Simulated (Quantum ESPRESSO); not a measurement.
# MoP (P-6m2) in Quantum ESPRESSO: reference runs

How does MoP come out in PBE? The cell is run as given and disturbed.

All numbers are computed with Quantum ESPRESSO 7.5; they aren't measurements. Logs are shortened: lines on timing, memory, paths and dates and some standing lists are left out, and cuts for length are marked.

### 1 The crystal as given

Symmetry: P-6m2, No. 187, hexagonal system. The conventional cell has a = 3.223 Å, b = 3.223 Å, c = 3.191 Å, α = 90.00°, β = 90.00°, γ = 120.00°. Mo (site symmetry -6m2) is surrounded by 6 P at 2.45 Å. P (site symmetry -6m2) is surrounded by 6 Mo at 2.45 Å.

### 2 Single point, PBE

The input, pw.in:

```
&CONTROL
  calculation = 'scf'
  prefix = 'pwscf'
  outdir = './tmp'
  pseudo_dir = './pseudo'
  tprnfor = .true.
  tstress = .true.
  disk_io = 'low'
/
&SYSTEM
  ibrav = 0
  nat = 2
  ntyp = 2
  ecutwfc = 60
  ecutrho = 440
  nbnd = 16
  occupations = 'smearing'
  smearing = 'fd'
  degauss = 0.00367493
/
&ELECTRONS
  conv_thr = 4d-10
  electron_maxstep = 120
  mixing_beta = 0.5
/
ATOMIC_SPECIES
Mo    95.9500 Mo_ONCV_PBE-1.0.oncvpsp.upf
P     30.9738 P.pbe-n-rrkjus_psl.1.0.0.UPF
CELL_PARAMETERS angstrom
   3.2230000000    0.0000000000    0.0000000000
  -1.6115000000    2.7911998764    0.0000000000
   0.0000000000    0.0000000000    3.1910000000
ATOMIC_POSITIONS crystal
Mo     0.0000000000    0.0000000000    0.0000000000
P      0.3333333333    0.6666666667    0.5000000000
K_POINTS automatic
10 10 8 0 0 0
```

The input, pp_density.in:

```
&INPUTPP
  prefix = 'pwscf'
  outdir = './tmp'
  filplot = 'density.dat'
  plot_num = 0
/
&PLOT
  nfile = 1
  filepp(1) = 'density.dat'
  iflag = 3
  output_format = 6
  fileout = 'density.cube'
/
```

The input, pp_potential.in:

```
&INPUTPP
  prefix = 'pwscf'
  outdir = './tmp'
  filplot = 'potential.dat'
  plot_num = 11
/
&PLOT
  nfile = 1
  filepp(1) = 'potential.dat'
  iflag = 3
  output_format = 6
  fileout = 'potential.cube'
/
```

Potentials or basis: SSSP 1.3 efficiency PBE.

On the command line:

```bash
OMP_NUM_THREADS=1 pw.x -in pw.in > pw.out
OMP_NUM_THREADS=1 pp.x -in pp_density.in > pp_density.out
OMP_NUM_THREADS=1 pp.x -in pp_potential.in > pp_potential.out
```

pw.out:

```text
This program is part of the open-source Quantum ESPRESSO suite
     for quantum simulation of materials; please cite
[... 6 lines left out ...]
     using ibrav=0 with symmetry is DISCOURAGED, use correct ibrav instead

     Subspace diagonalization in iterative solution of the eigenvalue problem:
     a serial algorithm will be used

     G-vector sticks info
     --------------------
     sticks:   dense  smooth     PW     G-vecs:    dense   smooth      PW
     Sum        1135     613    187                30227    12101    2063

     Using Slab Decomposition

     bravais-lattice index     =            0
     lattice parameter (alat)  =       6.0906  a.u.
     unit-cell volume          =     193.7201 (a.u.)^3
     number of atoms/cell      =            2
     number of atomic types    =            2
     number of electrons       =        19.00
     number of Kohn-Sham states=           16
     kinetic-energy cutoff     =      60.0000  Ry
     charge density cutoff     =     440.0000  Ry
     scf convergence threshold =      4.0E-10
     mixing beta               =       0.5000
     number of iterations used =            8  plain     mixing
     Exchange-correlation= PBE
                           (   1   4   3   4   0   0   0)

     celldm(1)=   6.090587  celldm(2)=   0.000000  celldm(3)=   0.000000
     celldm(4)=   0.000000  celldm(5)=   0.000000  celldm(6)=   0.000000

     crystal axes: (cart. coord. in units of alat)
               a(1) = (   1.000000   0.000000   0.000000 )
               a(2) = (  -0.500000   0.866025   0.000000 )
               a(3) = (   0.000000   0.000000   0.990071 )

     reciprocal axes: (cart. coord. in units 2 pi/alat)
               b(1) = (  1.000000  0.577350 -0.000000 )
               b(2) = (  0.000000  1.154701  0.000000 )
               b(3) = (  0.000000 -0.000000  1.010028 )

     PseudoPot. # 1 for Mo read from file:
     Mo_ONCV_PBE-1.0.oncvpsp.upf
     Pseudo is Norm-conserving, Zval = 14.0
     Generated using ONCVPSP code by D. R. Hamann
     Using radial grid of 1526 points,  6 beta functions with:
                l(1) =   0
                l(2) =   0
                l(3) =   1
                l(4) =   1
                l(5) =   2
                l(6) =   2

     PseudoPot. # 2 for P  read from file:
     P.pbe-n-rrkjus_psl.1.0.0.UPF
     Pseudo is Ultrasoft + core correction, Zval =  5.0
     Generated using "atomic" code by A. Dal Corso  v.5.1
     Using radial grid of 1147 points,  6 beta functions with:
                l(1) =   0
                l(2) =   0
                l(3) =   1
                l(4) =   1
                l(5) =   2
                l(6) =   2
     Q(r) pseudized with 0 coefficients

     atomic species   valence    mass     pseudopotential
     Mo               14.00    95.95000     Mo( 1.00)
     P                 5.00    30.97380     P ( 1.00)

     12 Sym. Ops. (no inversion) found

   Cartesian axes

     site n.     atom                  positions (alat units)
         1        Mo     tau(   1) = (   0.0000000   0.0000000   0.0000000  )
         2        P      tau(   2) = (  -0.0000000   0.5773503   0.4950357  )

     number of k points=    70  Fermi-Dirac smearing, width (Ry)=  0.0037
                       cart. coord. in units 2pi/alat
        k(    1) = (   0.0000000   0.0000000   0.0000000), wk =   0.0025000
        k(    2) = (   0.0000000   0.0000000   0.1262535), wk =   0.0050000
        k(    3) = (   0.0000000   0.0000000   0.2525071), wk =   0.0050000
        k(    4) = (   0.0000000   0.0000000   0.3787606), wk =   0.0050000
        k(    5) = (   0.0000000   0.0000000  -0.5050141), wk =   0.0025000
        k(    6) = (   0.0000000   0.1154701   0.0000000), wk =   0.0150000
[... 62 lines left out ...]
        k(   69) = (   0.3000000   0.5196152   0.3787606), wk =   0.0300000
        k(   70) = (   0.3000000   0.5196152  -0.5050141), wk =   0.0150000

     Dense  grid:    30227 G-vectors     FFT dimensions: (  45,  45,  45)

     Smooth grid:    12101 G-vectors     FFT dimensions: (  32,  32,  30)

     Initial potential from superposition of free atoms

     starting charge      18.9989, renormalised to      19.0000
     Starting wfcs are   14 randomized atomic wfcs +    2 random wfcs

     Self-consistent Calculation

     iteration #  1     ecut=    60.00 Ry     beta= 0.50
     Davidson diagonalization with overlap
     ethr =  1.00E-02,  avg # of iterations =  4.2

     Threshold (ethr) on eigenvalues was too large:
     Diagonalizing with lowered threshold

     Davidson diagonalization with overlap
     ethr =  1.17E-04,  avg # of iterations =  3.5

     total energy              =    -151.28877554 Ry
     estimated scf accuracy    <       0.02356712 Ry

     iteration #  2     ecut=    60.00 Ry     beta= 0.50
     Davidson diagonalization with overlap
     ethr =  1.24E-04,  avg # of iterations =  1.6

     total energy              =    -151.29002148 Ry
     estimated scf accuracy    <       0.00571101 Ry

     iteration #  3     ecut=    60.00 Ry     beta= 0.50
     Davidson diagonalization with overlap
     ethr =  3.01E-05,  avg # of iterations =  1.9

     total energy              =    -151.29080957 Ry
     estimated scf accuracy    <       0.00171148 Ry

     iteration #  4     ecut=    60.00 Ry     beta= 0.50
     Davidson diagonalization with overlap
     ethr =  9.01E-06,  avg # of iterations =  1.7

     total energy              =    -151.29100008 Ry
     estimated scf accuracy    <       0.00003950 Ry

     iteration #  5     ecut=    60.00 Ry     beta= 0.50
     Davidson diagonalization with overlap
     ethr =  2.08E-07,  avg # of iterations =  3.0

     total energy              =    -151.29100461 Ry
     estimated scf accuracy    <       0.00000201 Ry

     iteration #  6     ecut=    60.00 Ry     beta= 0.50
     Davidson diagonalization with overlap
     ethr =  1.06E-08,  avg # of iterations =  2.4

     total energy              =    -151.29100508 Ry
     estimated scf accuracy    <       0.00000015 Ry

     iteration #  7     ecut=    60.00 Ry     beta= 0.50
     Davidson diagonalization with overlap
     ethr =  7.94E-10,  avg # of iterations =  2.4

     total energy              =    -151.29100513 Ry
     estimated scf accuracy    <          9.5E-09 Ry

     iteration #  8     ecut=    60.00 Ry     beta= 0.50
     Davidson diagonalization with overlap
     ethr =  5.02E-11,  avg # of iterations =  2.2

     total energy              =    -151.29100513 Ry
     estimated scf accuracy    <          5.4E-10 Ry

     iteration #  9     ecut=    60.00 Ry     beta= 0.50
     Davidson diagonalization with overlap
     ethr =  2.87E-12,  avg # of iterations =  2.7

     End of self-consistent calculation

          k = 0.0000 0.0000 0.0000 (  1533 PWs)   bands (ev):

   -43.8783 -18.0377 -17.8215 -17.8215   3.3972  13.1413  14.0245  14.0245
    16.6296  17.5938  17.5938  21.4716  21.4716  22.9280  26.2749  26.3065

          k = 0.0000 0.0000 0.1263 (  1515 PWs)   bands (ev):

   -43.8754 -18.0817 -17.8177 -17.8177   3.6489  12.8105  14.1415  14.1415
    16.5643  17.0213  17.0213  21.8465  21.8465  23.1397  26.1417  26.1417

          k = 0.0000 0.0000 0.2525 (  1539 PWs)   bands (ev):

   -43.8682 -18.1867 -17.8086 -17.8086   4.3466  11.6872  14.4309  14.4309
    16.1110  16.1110  17.0188  21.6025  21.6025  23.6864  27.1363  27.1363

          k = 0.0000 0.0000 0.3788 (  1515 PWs)   bands (ev):

   -43.8609 -18.2897 -17.7993 -17.7993   5.2834  10.2501  14.6286  14.6286
    15.6479  15.6479  18.0412  20.7200  20.7200  24.4717  27.5320  29.3729

          k = 0.0000 0.0000-0.5050 (  1526 PWs)   bands (ev):

   -43.8579 -18.3319 -17.7955 -17.7955   5.8417   9.4911  14.6007  14.6007
    15.6509  15.6509  18.6518  20.2834  20.2834  25.2581  26.0707  30.5458

          k = 0.0000 0.1155 0.0000 (  1531 PWs)   bands (ev):

   -43.8752 -18.0333 -17.8550 -17.8291   3.5801  13.0243  13.8865  14.1828
    15.7685  17.5199  18.5942  20.7349  21.1219  23.5514  25.7864  26.8820

          k = 0.0000 0.1155 0.1263 (  1535 PWs)   bands (ev):

   -43.8723 -18.0769 -17.8508 -17.8253   3.8217  12.8356  13.8280  14.2747
    15.6028  16.9493  18.1158  21.2582  21.6153  23.7996  25.7282  26.6382

          k = 0.0000 0.1155 0.2525 (  1529 PWs)   bands (ev):

   -43.8651 -18.1808 -17.8408 -17.8160   4.4866  11.7784  14.0134  14.4594
    15.5842  16.1141  17.6959  21.2839  21.7269  24.4501  26.2879  27.2681

          k = 0.0000 0.1155 0.3788 (  1514 PWs)   bands (ev):

   -43.8579 -18.2828 -17.8308 -17.8067   5.3626  10.3968  14.3048  14.4571
    15.4758  15.8166  18.2281  20.4815  21.0669  25.1788  27.6550  28.3402
[... 51 lines left out ...]
          k = 0.0000 0.3464-0.5050 (  1514 PWs)   bands (ev):

   -43.8373 -18.2813 -18.0063 -17.8455   6.0563  10.7976  12.9539  13.3523
    15.1794  17.3618  19.0935  19.9997  22.8121  25.3190  25.3874  27.9893

          k = 0.0000 0.4619 0.0000 (  1517 PWs)   bands (ev):

   -43.8488 -18.1311 -17.9957 -17.8932   5.6459  10.4823  13.5420  13.7472
    15.8098  16.9547  19.2391  19.2777  21.7838  23.8096  26.2224  28.8560

          k = 0.0000 0.4619 0.1263 (  1526 PWs)   bands (ev):

   -43.8460 -18.1245 -18.0352 -17.8890   5.7413  10.5488  12.9854  14.4425
    14.9792  17.5281  19.2477  19.7725  21.0512  24.8168  25.5875  28.7022

          k = 0.0000 0.4619 0.2525 (  1525 PWs)   bands (ev):

   -43.8391 -18.1312 -18.1071 -17.8788   5.9492  10.6902  12.6576  13.9439
    15.1939  17.9795  18.7272  20.9654  21.1356  23.8941  26.1701  28.9592

          k = 0.0000 0.4619 0.3788 (  1519 PWs)   bands (ev):

   -43.8323 -18.2237 -18.0917 -17.8686   6.1168  10.9179  12.4665  13.2498
    15.6780  18.2198  18.6514  21.0854  22.7101  22.9704  25.2377  27.4267

          k = 0.0000 0.4619-0.5050 (  1510 PWs)   bands (ev):

   -43.8295 -18.2619 -18.0850 -17.8644   6.1717  11.1136  12.2917  13.0088
    15.7913  18.3044  19.1801  20.5251  23.3058  23.6703  24.1307  26.3530

          k = 0.0000-0.5774 0.0000 (  1514 PWs)   bands (ev):

   -43.8456 -18.1629 -17.9912 -17.9007   6.0311  10.0721  13.3835  13.5896
    16.0605  16.8940  19.0466  19.6878  21.9903  23.4771  25.6989  29.0460

          k = 0.0000-0.5774 0.1263 (  1520 PWs)   bands (ev):

   -43.8428 -18.1559 -18.0304 -17.8964   6.0896  10.1411  12.8642  14.3932
    14.9793  17.9231  19.3807  19.4183  21.3017  24.1110  25.8651  28.5238

          k = 0.0000-0.5774 0.2525 (  1512 PWs)   bands (ev):

   -43.8361 -18.1391 -18.1240 -17.8862   6.1895  10.3553  12.6175  13.8587
    15.3522  18.5158  18.7433  20.7345  20.9304  23.7987  25.9338  28.6539

          k = 0.0000-0.5774 0.3788 (  1512 PWs)   bands (ev):

   -43.8293 -18.2166 -18.1219 -17.8759   6.2261  10.7861  12.3693  13.1366
    16.0679  18.6872  18.7037  20.9047  22.5751  22.9699  24.3591  27.2028

          k = 0.0000-0.5774-0.5050 (  1500 PWs)   bands (ev):

   -43.8264 -18.2544 -18.1148 -17.8716   6.2227  11.1861  12.0377  12.8886
    16.2873  18.7602  19.1604  20.8845  22.3847  23.5184  23.9866  25.6561

          k = 0.1000 0.1732 0.0000 (  1549 PWs)   bands (ev):

   -43.8696 -18.0253 -17.9126 -17.8453   3.9314  12.5883  13.9243  14.4502
    15.0266  17.3540  19.6279  19.8513  20.5349  24.5723  25.6305  27.7749

          k = 0.1000 0.1732 0.1263 (  1536 PWs)   bands (ev):

   -43.8667 -18.0682 -17.9078 -17.8414   4.1524  12.6565  13.5434  14.3548
    15.0925  16.7980  19.0400  20.5366  21.1821  24.7429  25.6890  27.2649

          k = 0.1000 0.1732 0.2525 (  1523 PWs)   bands (ev):

   -43.8596 -18.1702 -17.8964 -17.8318   4.7511  11.9106  13.3813  14.3266
    15.3167  16.1669  18.3811  20.9016  21.8531  25.4446  25.7287  27.2162

          k = 0.1000 0.1732 0.3788 (  1516 PWs)   bands (ev):

   -43.8525 -18.2702 -17.8851 -17.8223   5.5090  10.6572  13.7365  14.1677
    15.2625  16.1898  18.5016  20.2409  21.6663  26.1185  27.1253  27.6155

          k = 0.1000 0.1732-0.5050 (  1516 PWs)   bands (ev):

   -43.8495 -18.3112 -17.8805 -17.8183   5.9181  10.0657  13.7936  14.1717
    15.1921  16.2881  18.8651  19.8039  21.4013  26.5297  26.9405  28.7089

          k = 0.1000 0.2887 0.0000 (  1529 PWs)   bands (ev):

   -43.8605 -18.0123 -18.0028 -17.8733   4.5739  11.7790  14.0055  14.2783
    14.9304  17.0740  18.9714  19.9069  20.8749  24.9404  26.5108  28.3947

          k = 0.1000 0.2887 0.1263 (  1529 PWs)   bands (ev):

   -43.8576 -18.0543 -17.9967 -17.8692   4.7531  11.9242  13.3813  14.1625
    15.1350  16.7228  19.4507  20.1772  20.8059  25.1093  26.6920  27.6633

          k = 0.1000 0.2887 0.2525 (  1525 PWs)   bands (ev):

   -43.8506 -18.1529 -17.9835 -17.8593   5.2200  11.8751  12.6554  14.0137
    15.1385  16.6886  18.9669  20.6259  21.7755  24.7517  27.1463  27.4974

          k = 0.1000 0.2887 0.3788 (  1523 PWs)   bands (ev):
[... 129 lines left out ...]
          k = 0.2000 0.5774-0.5050 (  1520 PWs)   bands (ev):

   -43.8240 -18.2485 -18.0781 -17.9403   6.3896  10.8404  11.4826  13.8480
    15.9642  19.0084  20.1779  20.6355  21.9070  22.9882  23.8269  26.1029

          k = 0.3000 0.5196 0.0000 (  1508 PWs)   bands (ev):

   -43.8421 -18.0928 -18.0177 -17.9862   6.3863  10.6969  12.2734  13.5648
    15.8791  17.0012  17.8544  18.6088  23.9567  25.8284  28.2205  28.7376

          k = 0.3000 0.5196 0.1263 (  1510 PWs)   bands (ev):

   -43.8394 -18.0864 -18.0250 -18.0125   6.4039  10.9884  12.0134  13.1763
    15.6546  17.6642  18.3653  18.8747  23.2989  26.5262  26.7490  28.5232

          k = 0.3000 0.5196 0.2525 (  1519 PWs)   bands (ev):

   -43.8326 -18.1177 -18.0707 -17.9999   6.4373  11.1222  12.1381  12.4974
    15.6705  18.5052  19.2053  19.8470  22.3432  24.5446  26.1825  28.4289

          k = 0.3000 0.5196 0.3788 (  1520 PWs)   bands (ev):

   -43.8259 -18.2088 -18.0552 -17.9872   6.4572  10.7115  11.7930  13.3972
    15.8559  18.8505  20.1918  20.7130  21.9188  22.7328  24.3982  27.7164

          k = 0.3000 0.5196-0.5050 (  1520 PWs)   bands (ev):

   -43.8231 -18.2462 -18.0487 -17.9819   6.4611  10.5444  11.5908  14.0403
    15.9320  18.9301  20.5807  20.8624  21.8271  22.8903  22.9271  27.3411

     the Fermi energy is    17.3127 ev

!    total energy              =    -151.29100513 Ry
     estimated scf accuracy    <          7.8E-12 Ry
     smearing contrib. (-TS)   =      -0.00031363 Ry
     internal energy E=F+TS    =    -151.29069150 Ry

     The total energy is F=E-TS. E is the sum of the following terms:
     one-electron contribution =     -30.00656645 Ry
     hartree contribution      =      25.36709784 Ry
     xc contribution           =     -20.23357132 Ry
     ewald contribution        =    -126.41765158 Ry

     convergence has been achieved in   9 iterations

     Forces acting on atoms (cartesian axes, Ry/au):

     atom    1 type  1   force =     0.00000000    0.00000000    0.00000000
     atom    2 type  2   force =     0.00000000    0.00000000    0.00000000

     Total force =     0.000000     Total SCF correction =     0.000000

     Computing stress (Cartesian axis) and pressure

          total   stress  (Ry/bohr**3)                   (kbar)     P=       24.38
   0.00018191   0.00000000   0.00000000           26.76        0.00        0.00
   0.00000000   0.00018191   0.00000000            0.00       26.76        0.00
   0.00000000   0.00000000   0.00013348            0.00        0.00       19.64

=------------------------------------------------------------------------------=
   JOB DONE.
=------------------------------------------------------------------------------=
```

It took 23 s on 1 thread of Intel Xeon Platinum 8559C (Emerald Rapids), shared host; peak memory 0.18 GiB.

What came out:

| Item | Value |
| --- | --- |
| Free energy | -2058.4190 eV |
| Pressure | 2.4 GPa |
| Band gap on the k mesh | none (metal or under the smearing width) |

Stress tensor (GPa, compression positive):
```
2.68 0.00 0.00
0.00 2.68 0.00
0.00 0.00 1.96
```

Levels at points of the mesh, in eV from the Fermi level:
| k point | band 7 | band 8 | band 9 | band 10 | band 11 | band 12 | band 13 | band 14 |
| --- | --- | --- | --- | --- | --- | --- | --- | --- |
| (0.00, 0.00, 0.00) | -3.29 | -3.29 | -0.68 | 0.28 | 0.28 | 4.16 | 4.16 | 5.62 |
| (0.00, 0.00, -0.50) | -2.71 | -2.71 | -1.66 | -1.66 | 1.34 | 2.97 | 2.97 | 7.95 |
| (0.00, -0.50, 0.00) | -3.93 | -3.72 | -1.25 | -0.42 | 1.73 | 2.38 | 4.68 | 6.16 |
| (0.00, -0.50, -0.50) | -5.27 | -4.42 | -1.03 | 1.45 | 1.85 | 3.57 | 5.07 | 6.21 |

(Part 1 of 2 ends here.)
